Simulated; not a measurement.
Runs of the program on AsRu. Symmetry: Pnma, No. 62, orthorhombic system. The conventional cell has a = 5.732 Å, b = 3.343 Å, c = 6.369 Å, α = 90.00°, β = 90.00°, γ = 90.00°. Ru (site symmetry m) has 6 As at 2.44 to 2.60 Å as nearest neighbours. As (site symmetry m) is surrounded by 6 Ru at 2.44 to 2.60 Å. The cell is a database's computed one.

| level | U | hubbard projectors | double counting | gap on the mesh (eV) | pressure (GPa) | largest force (eV/Å) |
| --- | --- | --- | --- | --- | --- | --- |
| PBEsol | - | - | - | none | -4.1 | 0.14 |
| PBEsol+U | Ru d U = 6 eV | ortho-atomic (the default) | fll (the default) | none | -5.4 | 0.55 |
| PBEsol+U | Ru d U = 4 eV | ortho-atomic (the default) | fll (the default) | none | -5.7 | 0.34 |
| PBEsol+U | Ru d U = 5 eV | ortho-atomic (the default) | fll (the default) | none | -5.7 | 0.45 |
| PBEsol+U | Ru d U = 3 eV | ortho-atomic (the default) | fll (the default) | none | -5.6 | (d) |
| PBEsol+U | Ru d U = 8 eV | ortho-atomic (the default) | fll (the default) | none | -4.0 | (b) |
| PBEsol+U | Ru d U = 1 eV | ortho-atomic (the default) | fll (the default) | none | (a) | 0.05 |
| PBEsol+U | Ru d U = 2 eV | ortho-atomic (the default) | fll (the default) | none | -5.2 | (c) |

Alike in all rows: task band structure; potentials or basis built-in PAW; no spin polarisation; cell as given; k mesh 5 × 8 × 4; cutoff (eV) 420; smearing fermi-dirac 0.05 eV.

Problem. Estimate the missing entries.

Solution. (a) -4.7; (b) 0.78; (c) 0.11; (d) 0.23.

Caveats: the PAW data sets come from PBE, with cores solved anew for the run's functional, which leaves a small shift of forces and pressure; U without spin polarisation on a metal has little footing (some runs); the U is typed as a test and isn't derived for this compound (some runs).

A k mesh can miss the band edges, and the runs leave out spin-orbit coupling on As, Ru.

A gap of «none» marks a metal or a gap under the smearing width.

Wall times with 8 atoms in the input: PBEsol+U band structure (7 runs), 22 to 30 s each; PBEsol band structure, 25 s. They ran on 4 threads of Arm Neoverse V1. Launch command: `dft run input.yaml --threads 4 --pin off --max-ram 11264MiB --backend cpu --events-out ev --progress --plain --runs-dir out`. The times give a sense of scale, and aren't a controlled comparison. The hosts were shared, so the times are rough. The program was a development build.
